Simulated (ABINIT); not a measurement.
CuI:

```
I Cu
1.0
     4.31000    0.00000    0.00000
    -2.15500    3.73257    0.00000
     0.00000    0.00000    7.09000
I Cu
2 2
Direct
  0.66667 0.33333 0.88500
  0.33333 0.66667 0.38500
  0.66667 0.33333 0.50000
  0.33333 0.66667 0.00000
```

Measurements of this composition are mostly on another form, of space group No. 216.

Base run:

```yaml
Program: ABINIT 10.8.3 (patched build)
Functional: PBEsol
Potentials_or_basis: PseudoDojo NC SR PBEsol v0.4.1 standard
Cutoff: 1252 eV
k_mesh: 7 × 7 × 4
Occupations: fermi-dirac, width 0.05 eV
Spin: no spin polarisation
```

Its results: band gap on the k mesh 0.97 eV, direct; pressure -3.0 GPa; largest force 0.136 eV/Å.

Question: The run is repeated on the same cell with these changes: functional from PBEsol to r2SCAN; potentials or basis from PseudoDojo NC SR PBEsol v0.4.1 standard to JTH PAW PBE v2.0; cutoff from 1252 eV to 844 eV. What comes out?

Answer: Band gap on the k mesh 1.56 eV, direct; pressure -1.2 GPa; largest force 0.159 eV/Å.

Caveats: spin-orbit coupling is left out, which moves the levels of the heavy elements; the PAW data sets were made with another functional, which shifts forces and pressure a little (some runs).

Wall time of the runs with 4 atoms in the input: PBEsol single point, 2.2 min; r2SCAN band structure, 5.8 min. They ran on 4 MPI ranks of Intel Xeon 6975P-C (Granite Rapids). Launch command: `mpirun --bind-to none -np 4 abinit run.abi > log 2>&1`. This isn't a like-for-like benchmark. The hosts were shared, so the times are rough.
